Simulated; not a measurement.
Input for the program (plane-wave DFT, PAW):

```yaml
crystal:
  lattice:
    - [4.7439399134, 0.1569589767, 0.0]
    - [0.1569589767, 4.7259976653, 0.0]
    - [0.0, 0.0, 3.6941631729]
  atoms:
    - { symbol: Ba, position: [0.0, 0.5, 0.2639136356] }
    - { symbol: Ba, position: [0.5, 0.0, 0.7397677473] }
    - { symbol: O, position: [0.5, 0.5, -0.0026278907] }
    - { symbol: O, position: [0.0, 0.0, -0.0010534922] }
basis:
  ecutwfc: 420
kpoints:
  mp_grid: { grid: [6, 6, 8] }
hamiltonian:
  xc: pbe
scf:
  occupations: { method: gaussian, width: 0.02 }
output:
  forces: true
  stress: true
  eigenvalues: true
  populations: true
```

Launched with
```bash
dft run input.yaml --threads 1 --pin off --max-ram 1331MiB --backend cpu --events-out ev --progress --plain --runs-dir out
```

All numbers below come from DFT PBE, scalar-relativistic, plane waves, PAW.

From the run's log, abridged:

```
Pseudopotentials: kind: paw
Pseudopotential: Ba, paw, valence charge 10, recommended cutoff 420 eV (normal)
Pseudopotential: O, paw, valence charge 6, recommended cutoff 420 eV (normal)
Functional definition: PBE
Crystal: 4 atoms, lattice volume = 82.732 Å³
Basis set: ecut = 420 eV, 1609 PW (Γ), exchange–correlation on 64×64×50 points (8 copies of the dense FFT grid, shifted against one another)
Bands: 20, of which v1, the nominal top of the filled ones, is band 16 counted from 1 (15 counted from 0)
Symmetry: 2 space group operations
Space group: P2 (ITA 3), of the structure as read, at distance tolerance 4.4e-5 Å
k-points: 100 of 288 (time reversal used)
Initial density: superposition of atomic densities (neutral atoms: chi_scale 0, normalization atom), corrected by the library's trained network
Initial wavefunctions: pseudopotential atomic-orbital guess
Functional: x = pbe(κ = 0.804, μ = 0.21951497), c = pbe(β = 0.06672455)
SCF iter   1: F=—  HF=-13038.469373 eV  |F-HF|=—  |Δ(HF+E_count)|=         —  Δρ=2.73e-3  dr2=2.88e-3  ethr=1.77e-3  ⟨swp⟩=7.3  Hψ=11814  notcnv=0
SCF iter   2: F=—  HF=-13038.470395 eV  |F-HF|=—  |Δ(HF+E_count)|=   1.02e-3  Δρ=1.46e-3  dr2=1.09e-3  ethr=9.00e-6  ⟨swp⟩=2.1  Hψ=4461  notcnv=0
SCF iter   3: F=—  HF=-13038.470621 eV  |F-HF|=—  |Δ(HF+E_count)|=   2.26e-4  Δρ=7.85e-4  dr2=3.35e-4  ethr=3.42e-6  ⟨swp⟩=2.8  Hψ=3642  notcnv=0
SCF iter   4: F=—  HF=-13038.470672 eV  |F-HF|=—  |Δ(HF+E_count)|=   5.11e-5  Δρ=1.39e-4  dr2=1.32e-5  ethr=1.05e-6  ⟨swp⟩=2.7  Hψ=3345  notcnv=0
SCF iter   5: F=—  HF=-13038.470579 eV  |F-HF|=—  |Δ(HF+E_count)|=   9.34e-5  Δρ=4.11e-5  dr2=1.94e-6  ethr=4.13e-8  ⟨swp⟩=2.3  Hψ=3323  notcnv=0
SCF iter   6: F=—  HF=-13038.470580 eV  |F-HF|=—  |Δ(HF+E_count)|=   7.41e-7  Δρ=1.34e-5  dr2=1.79e-7  ethr=6.07e-9  ⟨swp⟩=2.6  Hψ=3483  notcnv=0
SCF iter   7: F=-13038.470580 eV  HF=-13038.470580 eV  |F-HF|=1.07e-8  |Δ(HF+E_count)|=   1.73e-8  Δρ=4.33e-6  dr2=1.52e-8  ethr=3.13e-10  ⟨swp⟩=4.9  Hψ=8355  notcnv=0
SCF 1 converged in 7 iterations: F = -13038.470580 eV  dr2 = 1.52e-8
SCF converged after 7 iterations
Free energy (F): -13038.470580 eV
Harris-Foulkes:  -13038.470580 eV  (|F-HF|=1.07e-8)
Internal energy: -13038.470580 eV  (E = F + TS)
E sigma→0 (E₀):  -13038.470580 eV
Fermi energy:    10.286703 eV
--- Per-component energies (eV) ---
  E_band       = -21.849158
  E_kinetic    = 692.598629
  E_local      = -1146.060617  (includes V_loc(G=0)·N_el)
  E_nonlocal   = 210.876098
  E_hartree    = 414.437341
  E_xc         = -488.545957
  E_vxc        = -466.022268  (∫ρ·V_xc dr)
  E_paw        = -10767.285352  (= ΣΔE_a)
  E_vpaw       = -142.122839  (= ΣTr[D̂ρ^β])
  E_aug_tail   = 0.004777  (compensation charges beyond the density's cutoff)
  E_ewald      = -1954.495498
  E_smearing   =  0.000000  (= −TS)
--- Forces (eV/Å), atoms counted from 1 ---
  atom   1  Ba     0.00000000     0.00000000     0.56177162
  atom   2  Ba     0.00000000     0.00000000    -0.64576604
  atom   3  O      0.00000000     0.00000000     0.06820968
  atom   4  O      0.00000000     0.00000000     0.01578359
--- Stress (GPa, compression-positive) ---
        1.646267      -4.556427       0.000000
       -4.556427       2.053180       0.000000
        0.000000       0.000000       5.614899
  P = ⅓ Tr σ = 3.1048 GPa (31.048 kbar)
--- Band table (eV; the first three rows and the last of 100) ---
  k-point 0: bands = ["-16.9872", "-16.5239", "-6.5102", "-6.5059", "-2.9956", "-2.5813", "-1.6109", "-1.5301", "-1.3659", "-1.2849", "7.2988", "8.1551", "8.3803", "8.4011", "8.5289", "8.7312", "11.7835", "12.5524", "12.7910", "13.7961"]
  k-point 1: bands = ["-16.9519", "-16.5208", "-6.5359", "-6.4986", "-2.9221", "-2.5234", "-1.7442", "-1.6188", "-1.4165", "-1.4058", "7.3289", "7.9370", "8.2450", "8.2811", "8.4619", "8.6933", "12.1938", "12.6635", "13.2810", "14.1644"]
  k-point 2: bands = ["-16.8574", "-16.5212", "-6.6132", "-6.4701", "-2.7142", "-2.3644", "-2.2116", "-1.7104", "-1.6559", "-1.5338", "7.2830", "7.4825", "7.9698", "8.0599", "8.2483", "8.5395", "12.9429", "13.5139", "14.6175", "15.0149"]
  k-point 99: bands = ["-16.5955", "-16.5547", "-7.1065", "-7.0037", "-2.9328", "-2.8989", "-2.2620", "-2.1115", "-0.6954", "-0.4946", "7.5931", "7.7018", "7.9369", "8.0648", "8.0674", "8.1318", "13.4824", "13.5401", "14.1467", "14.1958"]
--- Löwdin populations: 4 sites ---
  site symbol q [e]
     0     Ba      8.2332
     1     Ba      8.2304
     2      O      7.3275
     3      O      7.3275
  spilling = 0.027541 (of n_electrons = 32.000000)
```

Self-consistency was reached.

The PBE single point behind this (4 atoms in its input) took 24 s of wall time on one thread (processor not recorded). The program was a development build.
